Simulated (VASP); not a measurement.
# Excitations by TDDFT: assorted systems

PBE, TDDFT by the Casida equation, VASP 6.6.1. Kernel: local xc kernel. Cutoff, mesh and other numerical settings are chosen for each system.

| System | Space group | First bright excitation (eV) | First excitation (eV) |
|---|---|---|---|
| BN | P6_3mc | 8.22 | 8.22 |
| BN | P6_3/mmc | 4.70 | 4.70 |
| CdS | P6_3mc | 1.19 | 1.19 |
| PtS₂ | P-3m1 | 0.96 | 0.96 |
| ZrSe₂ | P-3m1 | 1.10 | 1.04 |

Limits: ε is a mean over the tensor's diagonal, which can differ by direction outside cubic crystals; A local kernel gives no bound excitons in a crystal; the meshes are coarse for spectra: peaks stand apart that denser ones merge, and ε at zero frequency can come out too high, most of all with small gaps; noted for BN, CdS: the pairs hold 6 valence and 16 conduction bands, and what lies beyond is missing from ε; spin-orbit coupling is left out, which matters most with heavy elements; noted for PtS₂, ZrSe₂: the pairs hold 6 valence and 8 conduction bands, and what lies beyond is missing from ε.

## Input for PtS₂ (P-3m1)

INCAR.step1:
```
ALGO = Normal ; CSHIFT = 0.1
EDIFF = 1E-7 ; ENCUT = 260
GGA = PE ; ISMEAR = 0
KPAR = 4 ; LASPH = True
LCHARG = False ; LOPTICS = True
LWAVE = True ; NBANDS = 27
NEDOS = 2000 ; PREC = Accurate
SIGMA = 0.02
```

INCAR.step2:
```
ALGO = TDHF ; ANTIRES = 0
CSHIFT = 0.15 ; EDIFF = 1E-7
ENCUT = 260 ; ENCUTGW = 150
GGA = PE ; IBSE = 2
ISMEAR = 0 ; ISTART = 1
KPAR = 4 ; LADDER = False
LASPH = True ; LCHARG = False
LFXC = True ; LHARTREE = True
LWAVE = False ; NBANDS = 27
NBANDSO = 6 ; NBANDSV = 8
NBSEEIG = 4 ; NOMEGA = 1000
OMEGAMAX = 25 ; PREC = Accurate
PRECFOCK = Normal ; SIGMA = 0.02
```

KPOINTS:
```
Automatic mesh
0
Gamma
  8 8 4
  0 0 0
```

POSCAR:
```
PtS2
1.0
    3.5432000000      0.0000000000      0.0000000000
   -1.7716000000      3.0685012107      0.0000000000
    0.0000000000      0.0000000000      5.0388000000
Pt S
1 2
Direct
    0.0000000000      0.0000000000      0.0000000000
    0.6666666667      0.3333333333      0.7730000000
    0.3333333333      0.6666666667      0.2270000000
```

Commands (each step's output is kept before the next begins):
```
cat potpaw_PBE.64/Pt_GW/POTCAR potpaw_PBE.64/S_GW/POTCAR > POTCAR
cp INCAR.step1 INCAR
mpirun -np 4 vasp_std > vasp.out
cp INCAR.step2 INCAR
mpirun -np 4 vasp_std > vasp.out
```

Time and hardware: 5 timed runs behind this (inputs of 3 to 4 atoms) took 2.4 to 24 min of wall time each (median 17 min), on 4 MPI ranks of various Intel Xeon processors. The hosts were shared, so the times are rough.
